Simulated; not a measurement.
# O: how well frozen cores do

The same cell of O is computed with full-potential LAPW, PAW on the default files and datasets made for this crystal, to set the results side by side.

Program: an electronic-structure code. Level of theory: DFT r²SCAN, scalar-relativistic. These are calculated values, not measurements.

### 1 The system as given

The structure is hexagonal, space group P6_3/mmc (No. 194). The conventional cell has a = 2.458 Å, b = 2.458 Å, c = 7.807 Å, α = 90.00°, β = 90.00°, γ = 120.00°. O (site symmetry 3m) is surrounded by 1 O at 1.22 Å.

As a file:

```cif
data_structure
_symmetry_space_group_name_H-M 'P6_3/mmc'
_symmetry_Int_Tables_number 194
_cell_length_a 2.4582
_cell_length_b 2.4582
_cell_length_c 7.8073
_cell_angle_alpha 90.000
_cell_angle_beta 90.000
_cell_angle_gamma 120.000
_cell_volume 40.86
loop_
_atom_site_label
_atom_site_type_symbol
_atom_site_symmetry_multiplicity
_atom_site_Wyckoff_symbol
_atom_site_fract_x
_atom_site_fract_y
_atom_site_fract_z
_atom_site_occupancy
O1 O 4 f 0.33333 0.66667 0.32810 1
```

The file gives the conventional cell by its symmetry; the runs use the cell typed in the input.

The cell is one relaxed in the Materials Project, used as it stands.

Atoms are numbered in the order of the input: O1, O2, O3, O4.

### 2 Full-potential LAPW

input.yaml

```yaml
crystal:
  lattice:
    - [2.4581945932, 0.0, 0.0]
    - [-1.2290972966, 2.1288589651, 0.0]
    - [0.0, 0.0, 7.80732624]
  atoms:
    - { symbol: O, position: [0.3333333333, 0.6666666667, 0.32810331] }
    - { symbol: O, position: [0.6666666667, 0.3333333333, 0.67189669] }
    - { symbol: O, position: [0.6666666667, 0.3333333333, 0.82810331] }
    - { symbol: O, position: [0.3333333333, 0.6666666667, 0.17189669] }
kpoints:
  mp_grid: { grid: [19, 19, 6] }
  band_path:
    path:
      - [0.0, 0.0, 0.0]
      - [0.5, 0.0, 0.0]
      - [0.3333333333, 0.3333333333, 0.0]
      - [0.0, 0.0, 0.0]
      - [0.0, 0.0, 0.5]
      - [0.5, 0.0, 0.5]
      - [0.3333333333, 0.3333333333, 0.5]
      - [0.0, 0.0, 0.5]
      - [0.5, 0.0, 0.5]
    npoints: 8
scf:
  occupations: { method: fermi_dirac, width: 0.05 }
hamiltonian:
  xc: r2scan
  pseudopotentials: { kind: all_electron, lapw: { basis_error: 0.001 } }
output:
  forces: true
  stress: true
  eigenvalues: true
  populations: true
  dos: { projected: true, de: 0.2, e_range: [-14, 8] }
```

The program printed, cut to the lines that bear on the results:

```text
O: projections on atomic orbitals take those of the free atom 1s2 2s2 2p4, of charge +0.00 (hamiltonian.pseudopotentials.projection_atoms)
LAPW: plane waves up to 15.156 Å⁻¹, error target 1.0e-3 eV per atom; small_component_spin mean_spin; O in spheres of 0.610 Å, 8 of its electrons in bands, Dirac shells []
[...]
Pseudopotentials: kind: all_electron
Pseudopotential: O, LAPW, valence charge 8, Koelling and Harmon's equation, gaussian nucleus
Functional definition: r2SCAN
[...]
Crystal: 4 atoms, lattice volume = 40.857 Å³
Basis set: ecut = 875.2226669355899 eV, 2371 PW (Γ), exchange–correlation at level 3
Bands: 20, of which v1, the nominal top of the filled ones, is band 16 counted from 1 (15 counted from 0)
Symmetry: 24 space group operations
Space group: P63/mmc (ITA 194), of the structure as read, at distance tolerance 3.4e-5 Å
k-points: 160 of 2166
[...]
SCF iter   1: F=—  HF=-8187.088374 eV  |F-HF|=—  |Δ(HF+E_count)|=         —  Δρ=6.00e-2  dr2=8.50e-1  dr2_τ=8.82e-2  ethr=2.69e-3  ⟨swp⟩=2.3  Hψ=19946  notcnv=0
[...]
the basis was enlarged: its passes take 5.1 MiB over the memory plan, 1 of 1 planned eigensolver slots
[...]
SCF iter   6: F=-8186.844627 eV  HF=-8186.844627 eV  |F-HF|=2.88e-8  |Δ(HF+E_count)|=   1.35e-6  Δρ=8.64e-6  dr2=1.28e-8  dr2_τ=1.44e-9  ethr=2.46e-9  ⟨swp⟩=3.3  Hψ=9258  notcnv=0
[...]
NSCF: frozen V_eff on 65 k-points
SCF converged after 6 iterations
Free energy (F): -8186.844627 eV
[...]
E sigma→0 (E₀):  -8186.838180 eV
Entropy (-TS):   -0.012892 eV (-3.223 meV/atom)
Fermi energy:    3.362241 eV
[...]
--- Forces (eV/Å), atoms counted from 1 ---
  atom   1  O     -0.00000000    -0.00000000    -1.32775085
  atom   2  O      0.00000000     0.00000000     1.32775085
  atom   3  O      0.00000000     0.00000000    -1.32775085
  atom   4  O     -0.00000000    -0.00000000     1.32775085
[...]
--- Stress (GPa, compression-positive) ---
        0.738010       0.000000       0.000000
        0.000000       0.738010       0.000000
        0.000000       0.000000     -12.174822
  P = ⅓ Tr σ = -3.5663 GPa (-35.663 kbar)
--- Band table (eV; the first three rows and the last of 160) ---
  k-point 0: bands = ["-511.3426", "-511.3426", "-511.3405", "-511.3405", "-25.6184", "-25.5771", "-13.4505", "-12.8730", "-6.0996", "-4.8132", "-1.8041", "-1.8041", "-1.7839", "-1.7839", "4.8237", "4.8237", "4.8732", "4.8732", "9.9397", "14.4264"]
[...]
--- Löwdin populations: 4 sites ---
  site symbol       q [e]
     0      O      7.9560
     1      O      7.9560
     2      O      7.9560
     3      O      7.9560
  spilling = 0.005506 (of n_electrons = 32.000000)
```

It took 2.5 min on 1 thread, shared host.

Result: pressure -3.57 GPa; no gap; largest force 1.328 eV/Å.

Levels at the path's labelled points, in eV from the Fermi level:

```
point  band 13  band 14  band 15  band 16  band 17  band 18  band 19
    Γ    -5.15    -5.15     1.46     1.46     1.51     1.51     6.58
    M    -6.14    -6.09    -2.50    -2.22     0.67     0.81    10.08
    K    -7.32    -7.32    -1.42    -1.22    -1.22    -1.01    10.75
    Γ    -5.15    -5.15     1.46     1.46     1.51     1.51     6.58
    A    -5.16    -5.16     1.49     1.49     1.49     1.49     8.08
    L    -6.11    -6.11    -2.34    -2.34     0.74     0.74    10.36
    H    -7.35    -7.35    -1.22    -1.22    -1.20    -1.20    10.67
    A    -5.16    -5.16     1.49     1.49     1.49     1.49     8.08
    L    -6.11    -6.11    -2.34    -2.34     0.74     0.74    10.36
```

States per cell, counted by energy window (eV from the Fermi level, on a grid of 0.20 eV):

```
from  to  total  O 2p
 -10  -9   2.43  2.35
  -9  -8   1.63  1.48
  -8  -7   3.41  2.79
  -7  -6   2.42  2.30
  -6  -5   2.11  2.09
  -5  -4   0.00  0.00
  -4  -3   0.00  0.00
  -3  -2   0.44  0.44
  -2  -1   2.09  2.07
  -1   0   1.30  1.28
   0   1   2.68  2.67
   1   2   1.49  1.49
   2   3   0.00  0.00
   3   4   0.00  0.00
   4   5   0.00  0.00
```

### 3 PAW on the default files

Edit input.yaml of step 2 so:

```diff
@@ -28,3 +28,3 @@
   xc: r2scan
-  pseudopotentials: { kind: all_electron, lapw: { basis_error: 0.001 } }
+  pseudopotentials: { kind: paw }
 output:
@@ -33,3 +33,5 @@
   eigenvalues: true
+  efg: { contact_densities: true }
   populations: true
+  bader: true
   dos: { projected: true, de: 0.2, e_range: [-14, 8] }
```

The program printed:

```text
Engine: dft
Pseudopotentials: kind: paw
Pseudopotential: O, paw, valence charge 6, recommended cutoff 500 eV (meta_gga)
Functional definition: r2SCAN
  parameter k0 = 0.174
  parameter k1 = 0.065
  parameter a1 = 4.9479
  exchange = r2scan_x(k0 = k0, k1 = k1, a1 = a1)
  correlation = r2scan_c
Crystal: 4 atoms, lattice volume = 40.857 Å³
Basis set: ecut = 500 eV, 1067 PW (Γ), exchange–correlation on 72×72×240 points (64 copies of the dense FFT grid, shifted against one another)
Bands: 16, of which v1, the nominal top of the filled ones, is band 12 counted from 1 (11 counted from 0)
Symmetry: 24 space group operations
Space group: P63/mmc (ITA 194), of the structure as read, at distance tolerance 3.4e-5 Å
k-points: 160 of 2166
Non-local potential: O, projectors of the file, l = 0: 2, l = 1: 2, l = 2: 1
PAW form: soft (Blöchl's): semilocal exchange-correlation on the pseudo side does not see the compensation charge
PAW frozen core: O, regenerated for the run's functional (the file was generated under x = pbe(κ = 0.804, μ = 0.2195149727645171), c = pbe(β = 0.06672455060314922))
PAW one-centre angular grid: O, 302 points (default); XC on 160 Gauss nodes
Initial density: superposition of atomic densities (neutral atoms: chi_scale 0, normalization atom), corrected by the library's trained network
Initial wavefunctions: pseudopotential atomic-orbital guess
Functional: x = r2scan, c = r2scan; τ floored in thin density (d = 2e-4 eV/Å³)
SCF iter   1: F=—  HF=-2262.986673 eV  |F-HF|=—  |Δ(HF+E_count)|=         —  Δρ=1.23e-2  dr2=2.65e-2  dr2_τ=3.21e-1  ethr=1.77e-3  ⟨swp⟩=5.5  Hψ=11841  notcnv=0
preconditioner: auto → LDOS  [metal: Δε(μ)=0.023 eV  Ē_g=16.511 eV  σ=0.050 eV  W_gap=0.11  n_scr=6 (ndim 8)  ℏωp=28.5 eV  f_vac=0.083  D(μ)=1.52/eV (n_scr^D=6)  β→1.0]
SCF iter   2: F=—  HF=-2263.001373 eV  |F-HF|=—  |Δ(HF+E_count)|=   1.47e-2  Δρ=3.57e-3  dr2=1.90e-3  dr2_τ=7.41e-4  ethr=1.10e-4  ⟨swp⟩=2.0  Hψ=6133  notcnv=0  defer=8
SCF iter   3: F=—  HF=-2263.001439 eV  |F-HF|=—  |Δ(HF+E_count)|=   6.65e-5  Δρ=4.94e-4  dr2=4.67e-5  dr2_τ=8.66e-6  ethr=7.93e-6  ⟨swp⟩=2.0  Hψ=4392  notcnv=0  defer=8
SCF iter   4: F=—  HF=-2263.001480 eV  |F-HF|=—  |Δ(HF+E_count)|=   4.09e-5  Δρ=1.07e-4  dr2=3.86e-6  dr2_τ=7.22e-7  ethr=1.94e-7  ⟨swp⟩=2.0  Hψ=4085  notcnv=0  defer=8
iter 5 did not close the SCF: its close was put off for the readings that it lacked (scf_convergence_deferred on its scf_iter line)
SCF iter   5: F=-2263.001479 eV  HF=-2263.001479 eV  |F-HF|=7.75e-9  |Δ(HF+E_count)|=   1.02e-6  Δρ=2.35e-5  dr2=8.56e-8  dr2_τ=1.68e-8  ethr=1.61e-8  ⟨swp⟩=2.1  Hψ=3899  notcnv=0  defer=8
SCF iter   6: F=-2263.001479 eV  HF=-2263.001479 eV  |F-HF|=2.36e-10  |Δ(HF+E_count)|=   2.13e-8  Δρ=4.18e-6  dr2=1.81e-9  dr2_τ=8.61e-10  ethr=3.57e-10  ⟨swp⟩=2.2  Hψ=9056  notcnv=0
SCF 1 converged in 6 iterations: F = -2263.001479 eV  dr2 = 1.81e-9
NSCF: frozen V_eff on 65 k-points
SCF converged after 6 iterations
Free energy (F): -2263.001479 eV
Harris-Foulkes:  -2263.001479 eV  (|F-HF|=2.36e-10)
Internal energy: -2262.988579 eV  (E = F + TS)
E sigma→0 (E₀):  -2262.995029 eV
Entropy (-TS):   -0.012900 eV (-3.225 meV/atom)
Fermi energy:    3.281424 eV
--- Per-component energies (eV) ---
  E_band       = -190.320205
  E_kinetic    = 686.797262
  E_local      = -1643.077034  (includes V_loc(G=0)·N_el)
  E_nonlocal   = 190.843564
  E_hartree    = 550.169123
  E_xc         = -284.967221
  E_vxc        = -413.087396  (∫ρ·V_xc dr)
  E_paw        = -634.175642  (= ΣΔE_a)
  E_vpaw       = -140.424332  (= ΣTr[D̂ρ^β])
  E_aug_tail   = 0.003950  (compensation charges beyond the density's cutoff)
  E_vtau       = 28.285311  (kinetic-family band-sum trace: ∫τ·v_τ [+ j·A + Jᵃ·Aᵃ] dr)
  E_ewald      = -1128.454819
  E_core_change = -0.127764  (= ΣΔE_core)
  E_smearing   = -0.012900  (= −TS)
  E_closure    = 0.000000  (closes the sum)
  Σ components = -2263.001479   (vs F -2263.001479, Δ=0.00e0)
--- Forces (eV/Å), atoms counted from 1 ---
  atom   1  O     -0.00000000     0.00000000    -1.28930778
  atom   2  O     -0.00000000    -0.00000000     1.28930778
  atom   3  O     -0.00000000    -0.00000000    -1.28930778
  atom   4  O      0.00000000     0.00000000     1.28930778
  max |Σ_I F_I| component: 2.22e-16 eV/Å
--- Stress (GPa, compression-positive) ---
        0.731095       0.000000       0.000000
        0.000000       0.731095       0.000000
        0.000000       0.000000     -11.780427
  P = ⅓ Tr σ = -3.4394 GPa (-34.394 kbar)
--- PAW observables at the nuclei: V_zz in 10²¹ V/m², potentials from the cell's mean, atoms counted from 1 ---
  atom   1  O  V_zz =   +13.116366   η = 0.0000   by run symmetry: allowed
            electrostatic potential = -614.371333 V   contact ρ = 2160.499131 e/Å³
  atom   2  O  V_zz =   +13.116366   η = 0.0000   by run symmetry: allowed
            electrostatic potential = -614.371333 V   contact ρ = 2160.499131 e/Å³
  atom   3  O  V_zz =   +13.116366   η = 0.0000   by run symmetry: allowed
            electrostatic potential = -614.371333 V   contact ρ = 2160.499131 e/Å³
  atom   4  O  V_zz =   +13.116366   η = 0.0000   by run symmetry: allowed
            electrostatic potential = -614.371333 V   contact ρ = 2160.499131 e/Å³
--- Band table (eV; the first three rows and the last of 160) ---
  k-point 0: bands = ["-25.6834", "-25.6421", "-13.5254", "-12.9473", "-6.1509", "-4.8587", "-1.8919", "-1.8919", "-1.8716", "-1.8716", "4.7418", "4.7418", "4.7910", "4.7910", "9.8401", "14.2700"]
  k-point 1: bands = ["-25.6806", "-25.6448", "-13.4904", "-12.9906", "-6.0642", "-4.9467", "-1.8905", "-1.8905", "-1.8730", "-1.8730", "4.7451", "4.7451", "4.7877", "4.7877", "10.0228", "13.3953"]
  k-point 2: bands = ["-25.6731", "-25.6524", "-13.3927", "-13.1049", "-5.8286", "-5.1851", "-1.8868", "-1.8868", "-1.8767", "-1.8767", "4.7541", "4.7541", "4.7787", "4.7787", "10.5461", "12.3293"]
  k-point 159: bands = ["-24.3601", "-24.3601", "-11.3816", "-11.3816", "-5.4782", "-5.4782", "-4.9902", "-4.9902", "-4.0319", "-4.0319", "1.8871", "1.8871", "2.2915", "2.2915", "13.8762", "13.8762"]
--- Löwdin populations: 4 sites ---
  site symbol       q [e]
     0      O      5.9571
     1      O      5.9571
     2      O      5.9571
     3      O      5.9571
  spilling = 0.007144 (of n_electrons = 24.000000)
--- Bader charges: 4 sites ---
  site symbol  charge [e]  shift [e]
     0      O      0.0000     0.0000
     1      O      0.0000     0.0000
     2      O      0.0000     0.0000
     3      O      0.0000     0.0000
  estimated error of the sums over rays = 3.9e-6 e
```

It took 25 s on 1 thread, shared host.

Result: pressure -3.44 GPa; no gap; largest force 1.289 eV/Å; Vzz O1 13.12 (η = 0.00) (10²¹ V/m²).

```
atom  Bader charge (e)  basin volume (Å³)
  O1             +0.00              10.21
```

### 4 Datasets made for this crystal

Edit input.yaml of step 3 so:

```diff
@@ -28,3 +28,3 @@
   xc: r2scan
-  pseudopotentials: { kind: paw }
+  pseudopotentials: { kind: all_electron, datasets: crystal }
 output:
@@ -34,4 +34 @@
   efg: { contact_densities: true }
-  populations: true
-  bader: true
-  dos: { projected: true, de: 0.2, e_range: [-14, 8] }
```

The program printed, cut to the lines that bear on the results:

```text
[...]
Pseudopotentials: kind: all_electron
Pseudopotential: O, paw, valence charge 6, recommended cutoff 1000 eV (normal), Koelling and Harmon's equation, gaussian nucleus
Functional definition: r2SCAN
[...]
Crystal: 4 atoms, lattice volume = 40.857 Å³
Basis set: ecut = 1000 eV, 2957 PW (Γ), exchange–correlation on 108×108×324 points (27 copies of the dense FFT grid, shifted against one another)
Bands: 16, of which v1, the nominal top of the filled ones, is band 12 counted from 1 (11 counted from 0)
Symmetry: 24 space group operations
Space group: P63/mmc (ITA 194), of the structure as read, at distance tolerance 3.4e-5 Å
k-points: 160 of 2166
[...]
SCF iter   1: F=—  HF=-8187.088904 eV  |F-HF|=—  |Δ(HF+E_count)|=         —  Δρ=8.62e-2  dr2=1.12e0  dr2_τ=5.43e-1  ethr=5.48e-3  ⟨swp⟩=3.0  Hψ=13982  notcnv=0
[...]
        0.000000       0.000000     -12.148515
  P = ⅓ Tr σ = -3.5487 GPa (-35.487 kbar)
--- PAW observables at the nuclei: V_zz in 10²¹ V/m², potentials from the cell's mean, atoms counted from 1 ---
  atom   1  O  V_zz =   +12.641075   η = 0.0000   by run symmetry: allowed
            electrostatic potential = -614.636909 V   contact ρ = 2160.612356 e/Å³
  atom   2  O  V_zz =   +12.641075   η = 0.0000   by run symmetry: allowed
            electrostatic potential = -614.636909 V   contact ρ = 2160.612356 e/Å³
  atom   3  O  V_zz =   +12.641075   η = 0.0000   by run symmetry: allowed
            electrostatic potential = -614.636909 V   contact ρ = 2160.612356 e/Å³
  atom   4  O  V_zz =   +12.641075   η = 0.0000   by run symmetry: allowed
            electrostatic potential = -614.636909 V   contact ρ = 2160.612356 e/Å³
--- Band table (eV; the first three rows and the last of 160) ---
  k-point 0: bands = ["-25.6184", "-25.5771", "-13.4505", "-12.8731", "-6.0996", "-4.8132", "-1.8041", "-1.8041", "-1.7839", "-1.7839", "4.8236", "4.8236", "4.8730", "4.8730", "9.9396"]
[...]
```

It took 2.3 min on 1 thread, shared host.

Read from it: pressure -3.55 GPa; no gap; largest force 1.325 eV/Å; Vzz O1 12.64 (η = 0.00) (10²¹ V/m²).

```
atom  contact density (e/Å³)
  O1                2160.612
```

### 5 The methods compared

| method | pressure (GPa) | largest force (eV/Å) | Vzz O1 (10²¹ V/m²) | SCF cycles, all passes |
| --- | --- | --- | --- | --- |
| LAPW | -3.57 | 1.328 | – | 6 |
| PAW | -3.44 | 1.289 | 13.12 | 6 |
| crystal datasets | -3.55 | 1.325 | 12.64 | 7 |

### 6 Summary of results

```
           quantity                                               value
           pressure   LAPW -3.57, PAW -3.44, crystal datasets -3.55 GPa
         gap (LAPW)                                                none
      largest force  LAPW 1.328, PAW 1.289, crystal datasets 1.325 eV/Å
Bader charges (PAW)                                          O1 +0.00 e
```

The pressure of -3.6 GPa pushes the cell to shrink, with the atoms held in place. There is no gap at this level; the crystal is a metal here. Within 0.3 eV of the Fermi level the largest projected share is O 2p (100 %). The projection holds only the free atom's occupied shells (O 2s, O 2p in this range). The field gradient at O1, the largest by crystal datasets, is 13.12 by PAW and 12.64 by crystal datasets (10²¹ V/m²), within 5 %. In pressure, PAW differs from LAPW by +0.13 GPa. The forces differ by at most 38 meV/Å in a component, on a largest force of 1.328 eV/Å. The price, with the outputs that each input asks for: 2.5 min for LAPW against 25 s for PAW, about 6 to one. Solid oxygen carries moments on its molecules; these runs leave spin out.
